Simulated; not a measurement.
Runs of the program on SrAs2Pd2. The structure is tetragonal, space group I4/mmm (No. 139). Conventional cell: a = 4.398 Å, b = 4.398 Å, c = 10.309 Å, α = 90.00°, β = 90.00°, γ = 90.00°. Pd (site symmetry -4m2) has 4 As at 2.56 Å as nearest neighbours. Sr (site symmetry 4/mmm) is surrounded by 8 As at 3.36 Å and 8 Pd at 3.39 Å. As (site symmetry 4mm) is surrounded by 1 As at 2.55 Å and 4 Pd at 2.56 Å. The cell is a database's computed one.

```csv
task,level,cell,smearing,points for each segment of the path,gap on the mesh (eV),pressure (GPa),relaxed volume (Å³/atom),largest force (eV/Å)
relaxation of cell and atoms,revPBE+D4,relaxed,fermi-dirac 0.05 eV,-,-,0.0,(a),-
relaxation of cell and atoms,revPBE+D3(BJ),relaxed,fermi-dirac 0.05 eV,-,-,0.0,19.05,-
single point,PBE,as given,gaussian 0.011 eV,-,none,1.9,-,0.05
relaxation of cell and atoms,BLYP+D3(BJ),relaxed,fermi-dirac 0.05 eV,-,none,0.0,19.57,-
band structure,PBE,as given,fermi-dirac 0.05 eV,14,none,1.9,-,0.01
single point,PBE,as given,gaussian 0.015 eV,-,none,1.9,-,(b)
relaxation of cell and atoms,BLYP+D4,relaxed,fermi-dirac 0.05 eV,-,-,0.0,20.40,-
relaxation of cell and atoms,PBE,relaxed,fermi-dirac 0.05 eV,-,none,0.0,(c),-
```

Alike in all rows: potentials or basis built-in PAW; no spin polarisation; k mesh 9 × 9 × 9; cutoff (eV) 420.

**Question.** Estimate the missing entries.

**Answer.** (a) 19.64; (b) 0.04; (c) 20.41.

Caveats: the plane-wave basis is chosen anew once the cell has moved, so the energies of steps on either side of that aren't comparable (some runs); the PAW data sets come from PBE, with cores solved anew for the run's functional, which leaves a small shift of forces and pressure (some runs); pairwise dispersion overbinds metals, which lowers pressure and volume (some runs).

A k mesh can miss the band edges, and the runs leave out spin-orbit coupling on As, Pd, Sr.

A gap of «none» marks a metal or a gap under the smearing width.

Wall time of the runs with 5 atoms in the input: PBE single point (2 runs), 4.4 to 5.5 s each; PBE band structure, 9.7 s; PBE cell relaxation, 22 s; BLYP+D4 cell relaxation, 24 s; revPBE+D4 cell relaxation, 24 s; revPBE+D3(BJ) cell relaxation, 25 s; BLYP+D3(BJ) cell relaxation, 28 s. They ran on 2 threads of AMD EPYC 7R13 (Zen 3) or AMD EPYC 9R14 (Zen 4). Launch command: `dft run input.yaml --threads 2 --pin off --max-ram 5632MiB --backend cpu --events-out ev --progress --plain --runs-dir out`. This isn't a like-for-like benchmark. The hosts were shared, and the program was a development build.
